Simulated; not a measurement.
Below is a relaxed structure of TiCl3. It was relaxed at this level from a cell as deposited in COD.

Computed with DFT PBE, scalar-relativistic, plane waves, PAW. Cutoff 420 eV, Γ-centred mesh, Gaussian smearing, collinear spin.

```yaml
crystal:
  lattice:
    - [3.05872, 1.76595, 6.76266]
    - [-3.05872, 1.76595, 6.76266]
    - [0.00000, -3.53190, 6.76266]
  atoms:
    - { symbol: Ti, position: [0.66668, 0.66668, 0.66668] }
    - { symbol: Ti, position: [0.33332, 0.33332, 0.33332] }
    - { symbol: Cl, position: [0.93088, 0.57767, 0.28405] }
    - { symbol: Cl, position: [0.57767, 0.28405, 0.93088] }
    - { symbol: Cl, position: [0.28405, 0.93088, 0.57767] }
    - { symbol: Cl, position: [0.06912, 0.42233, 0.71595] }
    - { symbol: Cl, position: [0.42233, 0.71595, 0.06912] }
    - { symbol: Cl, position: [0.71595, 0.06912, 0.42233] }
```

The zero of energy is the elements' standard structures at the same level (Cl₂ as a molecule); no fitted shifts are applied.

Q: What space group does it have?

A: R-3 (No. 148). Conventional cell: a = 6.117 Å, c = 20.288 Å. Ti is surrounded by 6 Cl at 2.43 Å; Cl is surrounded by 2 Ti at 2.43 Å.

Q: How far does it lie from the elements in energy?

A: −1.65 eV/atom.

Q: Is it a metal?

A: Yes, bands cross the Fermi level on the 6×6×6 mesh.

Q: Which magnetic moments does it keep?

A: 0.25 μB per atom net, the space between the atoms included; by site: Ti 0.8 (×2) μB.

The last run used collinear spin, a 6×6×6 mesh for its 8-atom cell and Gaussian smearing of 0.10 eV. No dispersion correction is applied, so the spacing and binding between layers, chains or molecules are poorly described. In such compounds of Ti a zero gap at this level may well be an artefact, since no Hubbard U is applied. The magnetic state reached may not be the lowest. Symmetry constrained the relaxation, so the result can be a saddle point. Another cell of TiCl3 relaxed alike, in P6_3/mcm (a cell as deposited in COD), lies 28 meV/atom lower, so this cell isn't the stable form at this level.

Wall time of the runs with 8 atoms in the input, where recorded: PBE single point, 7.2 s; PBE cell relaxation (3 runs), 78 s to 5.5 min each. They ran on one thread of Intel Xeon 6975P-C (Granite Rapids). Launch command: `dft run input.yaml --threads 1 --pin off --max-ram 2560MiB --backend cpu --events-out ev --progress --plain --runs-dir out`. This isn't a like-for-like benchmark. The hosts were shared, so the times are rough. The program was a development build.
